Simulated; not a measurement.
# Nb₂N: a line through a two-coordinate scan, part 2 of 2

Aim: follow the energy of Nb2N (P-3m1, No. 164; 3 atoms in the cell) along one coordinate, lattice constant c, with the other held at lattice constant a (and b) = 2.965 Å.

DFT PBE, scalar-relativistic, plane waves, PAW.

### 11 Point (2.965 Å, 4.894 Å)

Input file input.yaml:

```yaml
crystal:
  lattice:
    - [2.9651, 0.0, 0.0]
    - [-1.48255, 2.5678519248, 0.0]
    - [0.0, 0.0, 4.8944]
  atoms:
    - { symbol: Nb, position: [0.6666666667, 0.3333333333, 0.2533698417] }
    - { symbol: Nb, position: [0.3333333333, 0.6666666667, 0.7466301583] }
    - { symbol: "N", position: [0.0, 0.0, 0.5] }
basis:
  ecutwfc: 520.0
kpoints:
  mp_grid: { grid: [15, 15, 8] }
hamiltonian:
  xc: pbe
scf:
  occupations: { method: gaussian, width: 0.15 }
output:
  forces: true
  stress: true
  eigenvalues: true
```

Command:

```
dft run input.yaml --threads 2 --pin off --max-ram 4096MiB --backend cpu --events-out ev --progress --plain --runs-dir out
```

The log of the run (excerpt; [...] marks lines left out):

```text
Warning: RAYON_NUM_THREADS=2 ignored (pool sized by the plan → 2); use --threads N
[...]
Pseudopotentials: kind: paw
Pseudopotential: Nb, paw, valence charge 13, recommended cutoff 420 eV (normal), Nb.paw
Pseudopotential: N, paw, valence charge 5, recommended cutoff 420 eV (normal), N.paw
Functional definition: PBE
[...]
Crystal: 3 atoms, lattice volume = 37.266 Å³
Basis set: ecut = 520 eV, 1003 PW (Γ), exchange–correlation on 48×48×80 points (8 copies of the dense FFT grid, shifted against one another)
Bands: 20, of which v1, the nominal top of the filled ones, is band 16 counted from 1 (15 counted from 0)
Symmetry: 12 space group operations
Space group: P-3m1 (ITA 164), of the structure as read, at distance tolerance 3.3e-5 Å
k-points: 192 of 1800
[...]
SCF iter   1: F=—  HF=-9490.531347 eV  |F-HF|=—  |Δ(HF+E_count)|=         —  Δρ=6.43e-3  dr2=1.03e-2  ethr=1.77e-3  ⟨swp⟩=5.0  Hψ=16906  notcnv=0
[...]
SCF iter   6: F=-9490.528749 eV  HF=-9490.528749 eV  |F-HF|=3.47e-9  |Δ(HF+E_count)|=   1.74e-8  Δρ=5.02e-6  dr2=9.75e-9  ethr=3.23e-10  ⟨swp⟩=5.1  Hψ=13484  notcnv=0
[...]
SCF converged after 6 iterations
Free energy (F): -9490.528749 eV
[...]
E sigma→0 (E₀):  -9490.521444 eV
Entropy (-TS):   -0.014611 eV (-4.870 meV/atom)
Fermi energy:    20.397270 eV
[...]
--- Forces (eV/Å), atoms counted from 1 ---
  atom   1  Nb    -0.00000000     0.00000000    -1.45245502
  atom   2  Nb     0.00000000    -0.00000000     1.45245502
  atom   3  N      0.00000000     0.00000000     0.00000000
[...]
--- Stress (GPa, compression-positive) ---
       40.140984       0.000000       0.000000
       -0.000000      40.140984       0.000000
        0.000000       0.000000      22.456271
  P = ⅓ Tr σ = 34.2461 GPa (342.461 kbar)
--- Band table (eV; the first three rows and the last of 192) ---
  k-point 0: bands = ["-34.9916", "-34.7742", "-11.8825", "-10.5721", "-10.5721", "-10.4387", "-10.4387", "-10.4219", "3.6628", "12.3807", "14.2341", "14.2341", "17.0869", "19.1959", "19.9996", "19.9996", "20.9413", "20.9413", "21.0404", "21.7486"]
[...]
```

Run time: 4 s. Hardware: 2 threads of Intel Xeon Platinum 8259CL at 2.50GHz (Skylake/Cascade Lake), shared host; peak memory 0.5 GiB.

On the map this point reads 165 meV/atom.

### 12 The run at (2.965 Å, 4.943 Å)

input.yaml, as its differences from that of step 11:

```diff
@@ -4,3 +4,3 @@
     - [-1.48255, 2.5678519248, 0.0]
-    - [0.0, 0.0, 4.8944]
+    - [0.0, 0.0, 4.9429]
   atoms:
```

Command:

```
dft run input.yaml --threads 2 --pin off --max-ram 4096MiB --backend cpu --events-out ev --progress --plain --runs-dir out
```

The log of the run (excerpt; [...] marks lines left out):

```text
Warning: RAYON_NUM_THREADS=2 ignored (pool sized by the plan → 2); use --threads N
[...]
[... 4 set-up lines as earlier in the session ...]
[...]
Crystal: 3 atoms, lattice volume = 37.635 Å³
Basis set: ecut = 520 eV, 1039 PW (Γ), exchange–correlation on 48×48×80 points (8 copies of the dense FFT grid, shifted against one another)
Bands: 20, of which v1, the nominal top of the filled ones, is band 16 counted from 1 (15 counted from 0)
[... 1 set-up line as earlier in the session ...]
Space group: P-3m1 (ITA 164), of the structure as read, at distance tolerance 3.4e-5 Å
k-points: 192 of 1800
[...]
SCF iter   1: F=—  HF=-9490.577529 eV  |F-HF|=—  |Δ(HF+E_count)|=         —  Δρ=6.35e-3  dr2=1.04e-2  ethr=1.77e-3  ⟨swp⟩=5.0  Hψ=16922  notcnv=0
[...]
SCF iter   6: F=-9490.574922 eV  HF=-9490.574922 eV  |F-HF|=1.75e-9  |Δ(HF+E_count)|=   1.24e-8  Δρ=5.21e-6  dr2=8.54e-9  ethr=3.23e-10  ⟨swp⟩=5.0  Hψ=13296  notcnv=0
[...]
SCF converged after 6 iterations
Free energy (F): -9490.574922 eV
[...]
E sigma→0 (E₀):  -9490.567301 eV
Entropy (-TS):   -0.015242 eV (-5.081 meV/atom)
Fermi energy:    20.168817 eV
[...]
--- Forces (eV/Å), atoms counted from 1 ---
  atom   1  Nb    -0.00000000     0.00000000    -1.41155022
  atom   2  Nb     0.00000000     0.00000000     1.41155022
  atom   3  N      0.00000000     0.00000000     0.00000000
[...]
--- Stress (GPa, compression-positive) ---
       37.092536       0.000000       0.000000
        0.000000      37.092536       0.000000
        0.000000       0.000000      17.660384
  P = ⅓ Tr σ = 30.6152 GPa (306.152 kbar)
--- Band table (eV; the first three rows and the last of 192) ---
  k-point 0: bands = ["-35.2273", "-35.0265", "-12.0821", "-10.8038", "-10.8038", "-10.6930", "-10.6813", "-10.6813", "3.4647", "12.2202", "14.1154", "14.1154", "16.8302", "18.8996", "19.7837", "19.7837", "20.7803", "20.7803", "20.7985", "21.5066"]
[...]
```

It took 3.8 s on 2 threads of Intel Xeon Platinum 8259CL at 2.50GHz (Skylake/Cascade Lake), shared host; peak memory 0.5 GiB.

That is 150 meV/atom from the zero.

### 13 Grid point (2.965 Å, 4.991 Å)

input.yaml, as its differences from that of step 12:

```diff
@@ -4,3 +4,3 @@
     - [-1.48255, 2.5678519248, 0.0]
-    - [0.0, 0.0, 4.9429]
+    - [0.0, 0.0, 4.9913]
   atoms:
```

Command:

```
dft run input.yaml --threads 2 --pin off --max-ram 4096MiB --backend cpu --events-out ev --progress --plain --runs-dir out
```

The log of the run (excerpt; [...] marks lines left out):

```text
[...]
SCF converged after 6 iterations
Free energy (F): -9490.610327 eV
[...]
E sigma→0 (E₀):  -9490.602452 eV
Entropy (-TS):   -0.015750 eV (-5.250 meV/atom)
Fermi energy:    19.942500 eV
[...]
--- Forces (eV/Å), atoms counted from 1 ---
  atom   1  Nb     0.00000000     0.00000000    -1.37241014
  atom   2  Nb    -0.00000000     0.00000000     1.37241014
  atom   3  N      0.00000000     0.00000000     0.00000000
[...]
--- Stress (GPa, compression-positive) ---
       34.181487       0.000000       0.000000
       -0.000000      34.181487       0.000000
        0.000000       0.000000      13.175282
  P = ⅓ Tr σ = 27.1794 GPa (271.794 kbar)
--- Band table (eV; the first three rows and the last of 192) ---
  k-point 0: bands = ["-35.4594", "-35.2738", "-12.2791", "-11.0318", "-11.0318", "-10.9585", "-10.9193", "-10.9193", "3.2718", "12.0629", "14.0009", "14.0009", "16.5786", "18.6123", "19.5713", "19.5713", "20.5583", "20.6220", "20.6220", "21.2685"]
[...]
```

It took 4 s on 2 threads of Intel Xeon Platinum 8259CL at 2.50GHz (Skylake/Cascade Lake), shared host; peak memory 0.5 GiB.

On the map this point reads 138 meV/atom.

### 14 Grid point (2.965 Å, 5.040 Å)

input.yaml, as its differences from that of step 13:

```diff
@@ -4,3 +4,3 @@
     - [-1.48255, 2.5678519248, 0.0]
-    - [0.0, 0.0, 4.9913]
+    - [0.0, 0.0, 5.0398]
   atoms:
@@ -21 +21,5 @@
   eigenvalues: true
+  write_density: true
+  write_potential: true
+  elf: true
+  volumetric_format: npy
```

Command:

```
dft run input.yaml --threads 2 --pin off --max-ram 4096MiB --backend cpu --events-out ev --progress --plain --runs-dir out
```

The log of the run (excerpt; [...] marks lines left out):

```text
[...]
SCF converged after 6 iterations
Free energy (F): -9490.635774 eV
[...]
E sigma→0 (E₀):  -9490.627764 eV
Entropy (-TS):   -0.016020 eV (-5.340 meV/atom)
Fermi energy:    19.717494 eV
[...]
--- Forces (eV/Å), atoms counted from 1 ---
  atom   1  Nb    -0.00000000     0.00000000    -1.33249913
  atom   2  Nb     0.00000000    -0.00000000     1.33249913
  atom   3  N      0.00000000     0.00000000     0.00000000
[...]
--- Stress (GPa, compression-positive) ---
       31.399198       0.000000       0.000000
        0.000000      31.399198       0.000000
        0.000000       0.000000       8.946384
  P = ⅓ Tr σ = 23.9149 GPa (239.149 kbar)
--- Band table (eV; the first three rows and the last of 192) ---
  k-point 0: bands = ["-35.6886", "-35.5172", "-12.4741", "-11.2570", "-11.2570", "-11.2194", "-11.1538", "-11.1538", "3.0831", "11.9080", "13.8898", "13.8898", "16.3310", "18.3327", "19.3615", "19.3615", "20.3186", "20.4655", "20.4655", "21.0333"]
[...]
```

It took 5.2 s on 2 threads of Intel Xeon Platinum 8259CL at 2.50GHz (Skylake/Cascade Lake), shared host; peak memory 0.51 GiB.

Density in a lattice plane of the grid's cell (edges 2.97 and 5.04 Å, at 0.000 of the third edge), which holds N.

Ten even steps from '0' (0.16 e/Å³) to '9' (3.60 e/Å³):
```
00000000000000
00000000000000
00000011100000
00000122210000
00000122210000
00000122210000
22110011100112
65321000001235
98631000001368
99731000001379
98631000001368
65321000001235
22110011100112
00000122210000
00000122210000
00000122210000
00000011100000
00000000000000
00000000000000
00000000000000
```
Columns run along the first of these edges and rows up along the second, over one cell in 14 and 20 even steps from the bottom left corner. Atoms in the plane (fractional): N at (0.00, 0.50).

ELF in the same plane.

Ten even steps from '0' (0.00) to '9' (0.79):
```
65544333334455
55432222222345
43322233322233
33222345432223
43212456542123
66422345432246
99742223222479
99984211124899
36997421247996
02898522258982
36997421247996
99984211124899
99742223222479
66422345432246
43212456542123
33222345432223
43322233322233
55432222222345
65544333334455
66655444445566
```
Columns run along the first of these edges and rows up along the second, over one cell in 14 and 20 even steps from the bottom left corner. Atoms in the plane (fractional): N at (0.00, 0.50).

Both are smooth fields of the valence electrons: close to the nuclei they are not physical.

Maxima of ELF outside the ion cores: 0.80 in the shell around N, 0.6 Å from N; 0.73 between the atoms, 1.8 Å from Nb.

That is 130 meV/atom from the zero.

### 15 The run at (2.965 Å, 5.088 Å)

input.yaml, as its differences from that of step 14:

```diff
@@ -4,3 +4,3 @@
     - [-1.48255, 2.5678519248, 0.0]
-    - [0.0, 0.0, 5.0398]
+    - [0.0, 0.0, 5.0882]
   atoms:
@@ -21,5 +21 @@
   eigenvalues: true
-  write_density: true
-  write_potential: true
-  elf: true
-  volumetric_format: npy
```

Command:

```
dft run input.yaml --threads 2 --pin off --max-ram 4096MiB --backend cpu --events-out ev --progress --plain --runs-dir out
```

The log of the run (excerpt; [...] marks lines left out):

```text
[...]
SCF converged after 6 iterations
Free energy (F): -9490.651704 eV
[...]
E sigma→0 (E₀):  -9490.643582 eV
Entropy (-TS):   -0.016244 eV (-5.415 meV/atom)
Fermi energy:    19.494166 eV
[...]
--- Forces (eV/Å), atoms counted from 1 ---
  atom   1  Nb    -0.00000000    -0.00000000    -1.28995245
  atom   2  Nb     0.00000000     0.00000000     1.28995245
  atom   3  N      0.00000000     0.00000000     0.00000000
[...]
--- Stress (GPa, compression-positive) ---
       28.771359       0.000000       0.000000
        0.000000      28.771359       0.000000
        0.000000       0.000000       4.939175
  P = ⅓ Tr σ = 20.8273 GPa (208.273 kbar)
--- Band table (eV; the first three rows and the last of 192) ---
  k-point 0: bands = ["-35.9139", "-35.7557", "-12.6664", "-11.4785", "-11.4785", "-11.4747", "-11.3838", "-11.3838", "2.8992", "11.7561", "13.7825", "13.7825", "16.0882", "18.0617", "19.1552", "19.1552", "20.0804", "20.3114", "20.3114", "20.8020"]
[...]
```

Wall time 4.2 s (2 threads of Intel Xeon Platinum 8259CL at 2.50GHz (Skylake/Cascade Lake), shared host); peak memory 0.5 GiB.

Energy on the map's scale: 124 meV/atom.

### 16 The line in numbers

This closing draws on all 2 parts.

```
lattice constant c (Å)  step  energy (meV/atom)  slope (meV/atom per Å)  pressure (GPa)  largest force on an atom (eV/Å)
                 4.604     3                346                    −922            60.4                             1.80
                 4.652     4                304                    −812            55.5                             1.74
                 4.701     6                267                    −708            50.8                             1.67
                 4.749     8                235                    −611            46.3                             1.61
                 4.798     9                208                    −521            42.1                             1.55
                 4.846    10                184                    −436            38.1                             1.50
                 4.894    11                165                    −356            34.2                             1.45
                 4.943    12                150                    −280            30.6                             1.41
                 4.991    13                138                    −209            27.2                             1.37
                 5.040    14                130                    −142            23.9                             1.33
                 5.088    15                124                     −78            20.8                             1.29
```

Energies count from the relaxed crystal. Slopes come from the forces (and the stress, where the cell changes), not from differences of energies.

```
                                                                                                                      run                                                                                            outcome
step 5, run with pseudopotentials.kind paw, pseudopotentials.source jth, chi_scale 0.3, ecutwfc left out (against step 4)                                                 converged; the pressure goes from 55.5 to 55.1 GPa
   step 7, run with xc lda, mixing.algorithm anderson, mixing.beta 0.05, mixing.ndim 2, ecutwfc left out (against step 6)  converged; the pressure goes from 50.8 to 36.5 GPa; the largest force goes from 1.67 to 1.22 eV/Å
```

What this shows: The energy is lowest at the end of the line, 5.088 Å, so the minimum along this coordinate may lie outside the range. The highest point computed, at 4.604 Å, lies 221 meV/atom above the lowest. This is one cut through a surface in two coordinates; the map's lowest point lies off it. The final runs have no spin polarisation, so no magnetic state was tried and one may lie lower.
